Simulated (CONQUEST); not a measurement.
The system is PW.

```
W P
1.0
     3.23800    0.00000    0.00000
     0.00000    5.71700    0.00000
     0.00000    0.00000    6.21900
W P
4 4
Cartesian
  2.4285 2.8585 4.1978
  0.8095 2.8585 2.0212
  0.8095 0.0000 1.0883
  2.4285 0.0000 5.1307
  2.4285 1.7151 0.7463
  0.8095 4.0019 5.4727
  0.8095 1.1434 3.8558
  2.4285 4.5736 2.3632
```

- Program: CONQUEST 1.3
- Task: single point
- Functional: PBEsol
- Potentials or basis: PseudoDojo NC PBEsol, DZP, grid cutoff 120 Ha
- k mesh: 8 × 5 × 5
- Occupations: fermi-dirac, width 0.05 eV
- Spin: no spin polarisation

On this cell: pressure 20.9 GPa; largest force 3.144 eV/Å; band gap on the k mesh none (metal or under the smearing width).

The same run follows on a disturbed copy (atoms moved at random, drawn with an rms of 0.05 Å):

```xyz
8
Lattice="3.2380 0.0000 0.0000 0.0000 5.7170 0.0000 0.0000 0.0000 6.2190" Properties=species:S:1:pos:R:3 pbc="T T T"
W     2.4136    2.8771    4.2093
W     0.8151    2.8743    2.0346
W     0.8337    5.7121    1.0926
W     2.4626    5.7058    5.0923
P     2.4464    1.7133    0.7352
P     0.8094    4.0048    5.4971
P     0.7825    1.1250    3.8209
P     2.4122    4.5589    2.3577
```

Problem. What changes?

Solution. The energy (extrapolated to zero smearing) moves by -19.9 meV/atom; pressure 20.0 GPa; largest force 3.339 eV/Å; band gap on the k mesh none (metal or under the smearing width).

Forces on the atoms (eV/Å):
```
W    0.157 -0.798  0.847
W   -0.175 -0.434 -1.233
W   -0.444  0.497  0.459
W   -0.970 -0.070 -0.143
P   -0.103  0.045 -3.092
P    0.173 -0.108  2.980
P    0.748  0.454 -3.064
P    0.638  0.404  3.253
```

Stress tensor (GPa, compression positive):
```
25.27  0.01  0.02
 0.01 17.77 -0.95
 0.02 -0.95 17.00
```

Caveats: the basis of atomic orbitals isn't converged, which shifts pressures, moduli and gaps; so large a pressure means that the cell lies far from this level's equilibrium, or that cutoff or potentials fall short (some runs); forces of over 1 eV/Å show positions far from the minimum, so gaps and moduli don't describe the material at rest (some runs).

Time and hardware: of two timed runs behind this (PBEsol single point), the shorter took 4.9 min of wall time and the longer 8.4 min, on one thread of Intel Xeon Platinum 8259CL (Skylake/Cascade Lake). Launch command: `OMP_NUM_THREADS=1 Conquest`. The hosts were shared with other jobs, which can slow a run.
